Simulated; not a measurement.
Runs of the program on TaS2. Symmetry: P6_3/mmc, No. 194, hexagonal system. Conventional cell: a = 3.339 Å, b = 3.339 Å, c = 12.551 Å, α = 90.00°, β = 90.00°, γ = 120.00°. Around Ta (site symmetry -6m2) lie 6 S at 2.47 Å. S (site symmetry 3m) is surrounded by 3 Ta at 2.47 Å. The cell is a database's computed one.

| task | level | cell | points for each segment of the path | pressure (GPa) | V0 of scaled cells (Å³/atom) | B0 (GPa) |
| --- | --- | --- | --- | --- | --- | --- |
| equation of state | PBEsol+D3(BJ) | as given | - | - | 19.31 | 140 |
| equation of state | rPW86-PBE+rVV10 | as given | - | - | (b) | (a) |
| band structure | LDA | as given | 14 | -5.5 | - | - |
| relaxation of cell and atoms | BLYP+D3(BJ) | relaxed | - | 0.0 | - | - |

Alike in all rows: potentials or basis built-in PAW; no spin polarisation; k mesh 9 × 9 × 3; cutoff (eV) 420; smearing fermi-dirac 0.05 eV.

Task: Fill in the values left out.

Result: (a) 121; (b) 20.75.

Caveats: the cell was scaled at fixed shape and fractional positions, which overstates the stiffness of a crystal with free parameters, most of all of layers and chains (some runs); the PAW data sets come from PBE, with cores solved anew for the run's functional, which leaves a small shift of forces and pressure (some runs); the potentials were made for another functional, which shifts forces and pressure (some runs); the plane-wave basis is chosen anew once the cell has moved, so the energies of steps on either side of that aren't comparable (some runs).

Runs at the PBE level aren't shown here.

Timing: 4 timed runs behind this (inputs of 6 atoms) took 13 to 30 s of wall time each, on 2 threads of Arm Neoverse V1. For example: BLYP+D3(BJ) cell relaxation, 13 s; LDA band structure, 14 s; PBEsol+D3(BJ) equation of state, 19 s. This isn't a like-for-like benchmark. The hosts were shared with other jobs. The program was a development build.
